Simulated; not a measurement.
# Two self-consistent states of YbMn2Ge2, part 2 of 2

Aim: solve YbMn2Ge2 (a crystal from a database, its volume scaled a little) from each of its saved states, at one geometry and mesh, and see which is lowest and how they differ.

DFT, PBE, with U_eff = 2.09 eV on Mn d, plane waves, PAW. The steps go on from the part before.

**4. Run from state B**

The input, input.yaml:

```yaml
crystal:
  lattice:
    - [-1.99842936, 1.99842936, 5.40770082]
    - [1.99842936, -1.99842936, 5.40770082]
    - [1.99842936, 1.99842936, -5.40770082]
  atoms:
    - { symbol: Ge, position: [0.3863, 0.3863, 0.0] }
    - { symbol: Ge, position: [0.6137, 0.6137, 0.0] }
    - { symbol: Mn, position: [0.75, 0.25, 0.5] }
    - { symbol: Mn, position: [0.25, 0.75, 0.5] }
    - { symbol: Yb, position: [0.0, 0.0, 0.0] }
  symmetry: { detect: false, time_reversal: true }
kpoints:
  mp_grid: { grid: [6, 6, 6], shift: [0, 0, 0] }
  band_path:
    path:
      - [0.0, 0.0, 0.0]
      - [0.0, 0.0, 0.5]
      - [0.25, 0.25, 0.25]
      - [0.0, 0.5, 0.0]
      - [0.0, 0.0, 0.0]
      - [0.5, 0.5, -0.5]
      - [0.28414226, 0.71585774, -0.28414226]
      - [-0.28414226, 0.28414226, 0.28414226]
      - [0.0, 0.0, 0.0]
      - [0.0, 0.0, 0.5]
      - [-0.06828453, 0.06828453, 0.5]
    npoints: 14
magnetization:
  spin_polarized: true
scf:
  occupations: { method: tetrahedron }
  lower_state_search: "off"
  max_iter: 200
hamiltonian:
  pseudopotentials: { kind: paw }
  xc: pbe
  hubbard:
    projectors: all-electron-ortho-atomic
    sites: [{ species: Mn, l: d, u_eff: 2.09 }]
basis:
  ecutwfc: 420
  fft_grid_basis: typed
output:
  forces: true
  stress: true
  eigenvalues: true
  bader: true
  populations: true
  elf: true
  write_potential: true
  volumetric_format: npy
  dos:
    e_range: [-12, 8]
    de: 0.05
    projected: { site_lists: { Ge: [Ge], Mn: [Mn], Yb: [Yb] } }
  write_density: true
checkpoint:
  read: saved_state
```

Command:

```
$ dft run input.yaml --threads 1 --pin off --max-ram 2560MiB --backend cpu --events-out ev --progress --plain --runs-dir out
```

Output:

```text
Warning: output.forces, output.stress, relax.cell or npt_langevin: where a Kohn–Sham band that disperses or a degenerate level is filled in part under the method tetrahedron, the forces or the stress that this run publishes need not agree with its energy (scf.occupations.method in the input reference, under Limitations); prefer a smearing scheme for the forces or the stress
Warning: checkpoint.read: basis.xc_grid differs: saved 1, current 2 (points along each axis for each point of the dense box; where the key is left out runs that use forces, runs that use the stress, dielectric runs by a finite field, finite-displacement phonons, runs of phonons.displacement_patterns under a GGA or a meta-GGA, phonons by method: dfpt, dielectric runs by the response, runs on support functions, runs on PAW files under a meta-GGA or a hybrid on one, runs at kind: all_electron or under a hybrid on a GGA, runs under a text's formulas of a gradient, and runs on PAW files that evaluate rPW86 or Becke's exchange or LYP's correlation can take a finer level, which can go by the root key accuracy; a number is taken as typed: the saved number, typed, holds this deck to the state's level, where the deck is accepted there); the SCF iterates at this deck's level from the saved density; a trajectory continued from that state goes on on another energy surface; basis.xc_grid: 1, typed and accepted, keeps it on the saved one
Warning: RAYON_NUM_THREADS=1 ignored (pool sized by the plan → 1); use --threads N
Ge: projections on atomic orbitals take those of the free atom [Ar] 3d10 4s2 4p2, of charge +0.00 (hamiltonian.pseudopotentials.projection_atoms); the dataset's partial waves leave at most 1.2e-6 of an orbital's norm unspanned inside its sphere
Mn: projections on atomic orbitals take those of the free atom [Ne] 3s2 3p6 3d5 4s2, of charge +0.00 (hamiltonian.pseudopotentials.projection_atoms); the dataset's partial waves leave at most 9.0e-7 of an orbital's norm unspanned inside its sphere
Yb: projections on atomic orbitals take those of the free atom [Kr 4d10] 4f14 5s2 5p6 5d0 6s2, of charge +0.00 (hamiltonian.pseudopotentials.projection_atoms); the dataset's partial waves leave at most 1.5e-4 of an orbital's norm unspanned inside its sphere
band count auto-derived: 52 (N_el = 82.0; filled up to band 41; 50 by the electrons, moments and atoms)
Engine: dft, aarch64-unknown-linux-gnu
Pseudopotentials: kind: paw
Pseudopotential: Ge, paw, valence charge 14, recommended cutoff 420 eV (normal), Ge.paw
Pseudopotential: Mn, paw, valence charge 15, recommended cutoff 420 eV (normal), Mn.paw
Pseudopotential: Yb, paw, valence charge 24, recommended cutoff 420 eV (normal), Yb.paw
Functional definition: PBE
  parameter kappa = 0.804
  parameter beta = 0.06672455060314922
  exchange = pbe_x(kappa = kappa, mu = beta*pi^2/3)
  correlation = pbe_c(beta = beta)
Crystal: 5 atoms, lattice volume = 86.387 Å³
Basis set: ecut = 420 eV, 1679 PW (Γ), exchange–correlation on 90×90×90 points (8 copies of the dense FFT grid, shifted against one another)
Bands: 52, of which v1, the nominal top of the filled ones, is band 41 counted from 1 (40 counted from 0)
Symmetry: 1 space group operations
k-points: 112 of 216 (time reversal used)
Non-local potential: Ge, projectors of the file, l = 0: 2, l = 1: 2, l = 2: 3, l = 3: 1
Non-local potential: Mn, projectors of the file, l = 0: 3, l = 1: 2, l = 2: 3, l = 3: 1
Non-local potential: Yb, projectors of the file, l = 0: 3, l = 1: 2, l = 2: 2, l = 3: 3
PAW form: soft (Blöchl's): semilocal exchange-correlation on the pseudo side does not see the compensation charge
PAW one-centre angular grid: Ge, 590 points (default); XC on 64 Gauss nodes
PAW one-centre angular grid: Mn, 590 points (default); XC on 64 Gauss nodes
PAW one-centre angular grid: Yb, 590 points (default); XC on 64 Gauss nodes
Initial density: read from a saved state, or passed on in memory by an earlier SCF of this step, an earlier step, the calling program or the single point that the run made first
Initial wavefunctions: pseudopotential atomic-orbital guess
Functional: x = pbe(κ = 0.804, μ = 0.2195149727645171), c = pbe(β = 0.06672455060314922)
iter 1 solved again at ethr=7.97e-6 eV; its pass at ethr=3.10e-3 eV (dr2=6.54e-3 eV) is discarded
SCF iter   1: F=—  HF=-30181.807297 eV  |F-HF|=—  |Δ(HF+E_count)|=         —  Δρ=4.42e-3 (↑4.39e-3 ↓4.42e-3)  dr2=6.17e-3  dr2_m=1.25e-2  M=0.001 μB ∫|m|=8.077 μB  β_m=0.30  ethr=7.97e-6  ⟨swp⟩=3.5  Hψ=73599  notcnv=0
preconditioner: auto → Kerker (q_TF=auto, 2.705 Å⁻¹)  [metal: no gap  n_scr=32 (ndim 8)  ℏωp=32.0 eV  f_vac=0.000]
spin=Collinear: Kerker preconditioning applied to the charge; magnetization (m = ρ↑ − ρ↓) channel mixes plain (no charge-response kernel on spin).
SCF iter   2: F=—  HF=-30181.896209 eV  |F-HF|=—  |Δ(HF+E_count)|=   8.89e-2  Δρ=4.37e-3 (↑4.37e-3 ↓4.36e-3)  dr2=3.50e-2  dr2_m=6.25e-3  M=0.000 μB ∫|m|=8.062 μB  β_m=0.21  ethr=7.52e-6  ⟨swp⟩=3.3  Hψ=21431  notcnv=0  recentre
SCF iter   3: F=—  HF=-30181.892767 eV  |F-HF|=—  |Δ(HF+E_count)|=   3.44e-3  Δρ=3.94e-3 (↑3.92e-3 ↓3.94e-3)  dr2=2.35e-2  dr2_m=6.40e-3  M=0.000 μB ∫|m|=8.081 μB  β_m=0.10  ethr=7.52e-6  ⟨swp⟩=3.2  Hψ=21445  notcnv=0
SCF iter   4: F=—  HF=-30181.948186 eV  |F-HF|=—  |Δ(HF+E_count)|=   5.54e-2  Δρ=1.89e-3 (↑1.89e-3 ↓1.89e-3)  dr2=5.11e-4  dr2_m=2.39e-3  M=0.000 μB ∫|m|=8.074 μB  β_m=0.25  ethr=7.52e-6  ⟨swp⟩=3.0  Hψ=20138  notcnv=0  defer=550
SCF iter   5: F=—  HF=-30181.984461 eV  |F-HF|=—  |Δ(HF+E_count)|=   3.63e-2  Δρ=4.74e-4 (↑4.61e-4 ↓4.74e-4)  dr2=6.50e-4  dr2_m=6.49e-6  M=0.000 μB ∫|m|=8.074 μB  β_m=0.62  ethr=6.23e-7  ⟨swp⟩=4.0  Hψ=25538  notcnv=0  defer=1192
SCF iter   6: F=—  HF=-30181.984445 eV  |F-HF|=—  |Δ(HF+E_count)|=   1.61e-5  Δρ=2.33e-4 (↑1.69e-4 ↓2.33e-4)  dr2=1.11e-4  dr2_m=2.87e-6  M=-0.000 μB ∫|m|=8.075 μB  β_m=0.59  ethr=6.23e-7  ⟨swp⟩=2.8  Hψ=14660  notcnv=0  defer=1192
SCF iter   7: F=—  HF=-30181.984426 eV  |F-HF|=—  |Δ(HF+E_count)|=   1.89e-5  Δρ=7.13e-5 (↑7.13e-5 ↓6.34e-5)  dr2=9.07e-6  dr2_m=9.20e-7  M=0.000 μB ∫|m|=8.075 μB  β_m=0.74  ethr=1.35e-7  ⟨swp⟩=3.0  Hψ=19880  notcnv=0  defer=1192
SCF iter   8: F=—  HF=-30181.984342 eV  |F-HF|=—  |Δ(HF+E_count)|=   8.39e-5  Δρ=5.12e-5 (↑5.12e-5 ↓4.63e-5)  dr2=6.79e-6  dr2_m=7.74e-8  M=-0.000 μB ∫|m|=8.075 μB  β_m=0.65  ethr=1.11e-8  ⟨swp⟩=3.1  Hψ=21092  notcnv=0  defer=1192
SCF iter   9: F=—  HF=-30181.984341 eV  |F-HF|=—  |Δ(HF+E_count)|=   1.72e-6  Δρ=1.70e-5 (↑1.70e-5 ↓1.59e-5)  dr2=7.23e-7  dr2_m=4.24e-8  M=0.000 μB ∫|m|=8.075 μB  β_m=0.78  ethr=8.29e-9  ⟨swp⟩=3.9  Hψ=20771  notcnv=0  defer=1192
SCF iter  10: F=—  HF=-30181.984339 eV  |F-HF|=—  |Δ(HF+E_count)|=   2.09e-6  Δρ=1.38e-5 (↑1.38e-5 ↓1.36e-5)  dr2=6.88e-7  dr2_m=1.77e-9  M=0.000 μB ∫|m|=8.075 μB  β_m=0.80  ethr=8.81e-10  ⟨swp⟩=2.7  Hψ=17932  notcnv=0  defer=1192
SCF iter  11: F=—  HF=-30181.984338 eV  |F-HF|=—  |Δ(HF+E_count)|=   4.78e-7  Δρ=8.90e-6 (↑8.90e-6 ↓8.46e-6)  dr2=2.76e-7  dr2_m=4.77e-10  M=-0.000 μB ∫|m|=8.075 μB  β_m=0.62  ethr=8.39e-10  ⟨swp⟩=2.1  Hψ=13199  notcnv=0  defer=1192
SCF iter  12: F=-30181.984339 eV  HF=-30181.984339 eV  |F-HF|=9.23e-9  |Δ(HF+E_count)|=   9.12e-7  Δρ=2.00e-6 (↑2.00e-6 ↓1.98e-6)  dr2=1.09e-8  dr2_m=1.69e-10  M=0.000 μB ∫|m|=8.075 μB  ethr=1.22e-10  ⟨swp⟩=9.8  Hψ=89762  notcnv=0
SCF 1 converged in 12 iterations: F = -30181.984339 eV  dr2 = 1.09e-8
NSCF: frozen V_eff on 141 k-points
this state was not tested for a lower state beside it, because cold or Methfessel-Paxton smearing, or corrected tetrahedra, fill the levels in a way that the test cannot read (fill_not_monotonic; see scf.lower_state_search)
SCF converged after 12 iterations
Magnetization: 0.0000 μB (41.0000 up, 41.0000 down)
Absolute magnetization: 8.0968 μB (∫|ρ↑−ρ↓|, with the PAW one-centre terms)
Spin contamination: 4.0797 ħ² per cell (⟨S²⟩ above its minimum at these occupations)
Per-site moments (μB) at R_I (Å): [(4.392063951080649e-8, 1.0145117123361003), (7.797473063813475e-8, 1.0145117123361003), (3.5387134760139953, 1.024363536183236), (-3.5387138762896453, 1.024363536183236), (-4.474164728633807e-8, 1.2713855864516845)]
Free energy (F): -30181.984339 eV
Harris-Foulkes:  -30181.984339 eV  (|F-HF|=9.23e-9)
Internal energy: -30181.983562 eV  (E = F + TS)
E sigma→0 (E₀):  -30181.984339 eV
Entropy (-TS):   -0.000777 eV (-0.155 meV/atom)
Fermi energy:    14.670408 eV
--- Per-component energies (eV) ---
  E_band       = -534.166782
  E_kinetic    = 1192.664477
  E_local      = -13506.653859  (includes V_loc(G=0)·N_el)
  E_nonlocal   = 1873.372442
  E_hartree    = 5825.999430
  E_xc         = -545.989638
  E_vxc        = -629.221742  (∫ρ·V_xc dr)
  E_hubbard    = 2.099150  (on-site DFT+U / exact-exchange correction)
  E_vhub       = -7.571427  (the Hubbard potential's part of the band-sum identity)
  E_paw        = -13995.877462  (= ΣΔE_a)
  E_vpaw       = -1108.761979  (= ΣTr[D̂ρ^β])
  E_aug_tail   = 0.000579  (compensation charges beyond the density's cutoff)
  E_ewald      = -11027.598681
  E_smearing   = -0.000777  (= −TS)
  E_closure    = 0.000000  (closes the sum)
  Σ components = -30181.984339   (vs F -30181.984339, Δ=0.00e0)
--- Forces (eV/Å), atoms counted from 1 ---
  atom   1  Ge    -0.00000023    -0.00000021     0.25924607
  atom   2  Ge     0.00000019     0.00000022    -0.25924605
  atom   3  Mn    -0.00000425     0.00000450    -0.00000063
  atom   4  Mn     0.00000444    -0.00000469     0.00000061
  atom   5  Yb     0.00000033    -0.00000030    -0.00000001
  max |Σ_I F_I| component: 4.79e-7 eV/Å
--- Stress (GPa, compression-positive) ---
        9.076657       0.000005      -0.000006
        0.000005       9.076655      -0.000005
       -0.000006      -0.000005       6.957098
  P = ⅓ Tr σ = 8.3701 GPa (83.701 kbar)
--- Band table (eV; the first three rows and the last of 224) ---
  k-point 0 ↑: bands = ["-66.7890", "-62.8836", "-36.7113", "-35.5447", "-35.5447", "-35.5372", "-31.7188", "-31.7188", "-31.6895", "-9.7402", "-9.6662", "-9.6662", "-9.5592", "-9.5592", "-9.5543", "-9.5417", "-9.5401", "-9.5250", "-9.5230", "-9.0501", "-9.0188", "-9.0188", "3.1791", "6.6905", "8.6098", "10.3347", "10.3347", "10.6124", "10.7011", "11.3283", "13.3724", "13.3724", "14.0520", "14.0520", "14.2171", "14.2646", "14.2860", "14.2860", "14.2872", "14.6555", "14.6555", "14.9300", "15.3549", "15.6449", "16.0961", "17.3769", "17.3769", "17.5439", "18.8689", "19.8501", "20.3465", "20.4292"]
  k-point 1 ↑: bands = ["-66.7891", "-62.8835", "-36.7103", "-35.5451", "-35.5445", "-35.5371", "-31.7202", "-31.7192", "-31.6894", "-9.7399", "-9.6698", "-9.6561", "-9.5602", "-9.5598", "-9.5586", "-9.5528", "-9.5393", "-9.5298", "-9.5136", "-9.0487", "-9.0393", "-9.0357", "3.6172", "6.6909", "9.0269", "9.9488", "10.2923", "10.6275", "10.9580", "11.2161", "12.4564", "13.0590", "13.2399", "13.3322", "14.2547", "14.2675", "14.2850", "14.2951", "14.2981", "14.3052", "14.3667", "15.4874", "15.6298", "15.7578", "16.2582", "16.5302", "18.2692", "18.3047", "19.4334", "19.7068", "20.7851", "20.9302"]
  k-point 2 ↑: bands = ["-66.7889", "-62.8837", "-36.7084", "-35.5460", "-35.5453", "-35.5369", "-31.7210", "-31.7200", "-31.6892", "-9.7385", "-9.6776", "-9.6655", "-9.5625", "-9.5598", "-9.5595", "-9.5490", "-9.5465", "-9.5344", "-9.5036", "-9.0763", "-9.0716", "-9.0287", "4.4315", "6.7873", "9.1838", "9.9952", "10.2431", "10.4723", "10.8894", "11.3946", "11.8453", "12.1913", "12.6162", "12.6989", "14.2463", "14.2579", "14.2606", "14.2772", "14.2975", "14.2987", "14.3217", "15.0948", "15.4126", "16.1084", "16.1213", "16.6935", "18.2241", "18.4283", "19.0453", "20.0957", "20.1934", "20.2921"]
  k-point 111 ↓: bands = ["-66.7891", "-62.8835", "-36.7115", "-35.5447", "-35.5447", "-35.5370", "-31.7188", "-31.7188", "-31.6894", "-9.7407", "-9.6670", "-9.6670", "-9.5583", "-9.5583", "-9.5571", "-9.5379", "-9.5376", "-9.5276", "-9.5198", "-9.0593", "-9.0186", "-9.0186", "3.9855", "4.8943", "9.4008", "10.3551", "10.3551", "10.4586", "10.7047", "12.9035", "12.9035", "13.4676", "13.6373", "14.2412", "14.2412", "14.2443", "14.2666", "14.3513", "14.3706", "14.3706", "14.8886", "14.8886", "14.9386", "16.1255", "16.1609", "17.7904", "18.3497", "18.3497", "18.5581", "18.7399", "19.9923", "20.4043"]
Occupation matrices written to <dir>
--- Löwdin populations: 5 sites ---
  site symbol       q [e]    m [muB]
     0     Ge     14.5539     0.0000
     1     Ge     14.5539     0.0000
     2     Mn     14.1584     3.8392
     3     Mn     14.1584    -3.8392
     4     Yb     24.2510     0.0000
  spilling = 0.003958 (of n_electrons = 82.000000)
--- Bader charges: 5 sites ---
  site symbol  charge [e]  shift [e]    m [muB]
     0     Ge     -1.0416     0.0014     0.0000
     1     Ge     -1.0416     0.0014     0.0000
     2     Mn      0.3697     0.0014     3.7993
     3     Mn      0.3697     0.0014    -3.7993
     4     Yb      1.3438     0.0000     0.0000
  estimated error of the sums over rays = 6.0e-4 e
```

Wall time 4.5 min (1 thread of Arm Neoverse V2, shared host); peak memory 1.5 GiB.

**5. State B: levels and charges**

Counts of states in windows (eV from the Fermi level; tetrahedra), total and projected:

| from | to | total | up | down | Ge p | Mn d | Yb d | Yb f |
| --- | --- | --- | --- | --- | --- | --- | --- | --- |
| -8.0 | -7.0 | 0.20 | 0.10 | 0.10 | 0.03 | 0.03 | 0.01 | 0.00 |
| -7.0 | -6.0 | 0.00 | 0.00 | 0.00 | 0.00 | 0.00 | 0.00 | 0.00 |
| -6.0 | -5.0 | 1.96 | 0.98 | 0.98 | 0.81 | 0.70 | 0.14 | 0.00 |
| -5.0 | -4.0 | 5.99 | 3.00 | 3.00 | 1.23 | 4.23 | 0.20 | 0.01 |
| -4.0 | -3.0 | 3.97 | 1.99 | 1.99 | 0.52 | 3.04 | 0.13 | 0.01 |
| -3.0 | -2.0 | 3.43 | 1.72 | 1.72 | 1.47 | 1.21 | 0.32 | 0.04 |
| -2.0 | -1.0 | 3.33 | 1.66 | 1.66 | 1.43 | 1.00 | 0.48 | 0.18 |
| -1.0 | 0.0 | 15.30 | 7.64 | 7.64 | 0.52 | 0.90 | 0.24 | 13.43 |
| 0.0 | 1.0 | 3.20 | 1.60 | 1.60 | 0.34 | 1.86 | 0.47 | 0.22 |
| 1.0 | 2.0 | 4.93 | 2.47 | 2.47 | 0.36 | 3.47 | 0.73 | 0.04 |
| 2.0 | 3.0 | 2.61 | 1.31 | 1.31 | 0.38 | 1.34 | 0.48 | 0.01 |
| 3.0 | 4.0 | 2.62 | 1.31 | 1.31 | 0.42 | 0.66 | 0.76 | 0.01 |

Gathered by element (positive charge: electrons given up): Löwdin charges also hold the electrons that the projection spills.

| element | atoms | Bader charge (e) | Bader volume (Å³) | Löwdin charge (e) | Bader moment, size (μB) |
| --- | --- | --- | --- | --- | --- |
| Ge | 2 | -1.04 | 21.2 | -0.55 | 0.00 |
| Mn | 2 | +0.37 | 13.9 | +0.84 | 3.80 |
| Yb | 1 | +1.34 | 16.2 | -0.25 | 0.00 |

The Löwdin projection spills 0.4 % of the electrons and depends on the orbitals chosen; where it disagrees with Bader's partition, neither is an observable.

Occupation eigenvalues of the Hubbard shells:

| atom | shell | spin | eigenvalues |
| --- | --- | --- | --- |
| Mn3 | d | up | 0.94 0.94 0.94 0.94 0.95 |
| Mn3 | d | down | 0.10 0.14 0.20 0.20 0.27 |
| Mn4 | d | up | 0.10 0.14 0.20 0.20 0.27 |
| Mn4 | d | down | 0.94 0.94 0.94 0.94 0.95 |

The main site moments: Mn3 up, Mn4 down.

**6. Comparison**

What follows sums up all 2 parts.

```
state  free energy (meV/atom)  largest site moment (μB)  size of the net moment (μB/cell)  gap (eV)  pressure (GPa)  largest force (eV/Å)  SCF cycles
    A                    57.0                      3.66                              7.48     metal            10.4                  0.58          14
    B                     0.0                      3.54                              0.00     metal             8.4                  0.26          12
```

What this shows: State B lies lowest, 57.0 meV per atom under state A. At the same volume their pressures differ by 2.0 GPa. Every run converged, so convergence alone does not show that a state is the lowest.

Limits of this run: empty levels are not fully converged; the k mesh is coarse for a cell without a gap; forces and stress under tetrahedra may miss the slope of the energy.
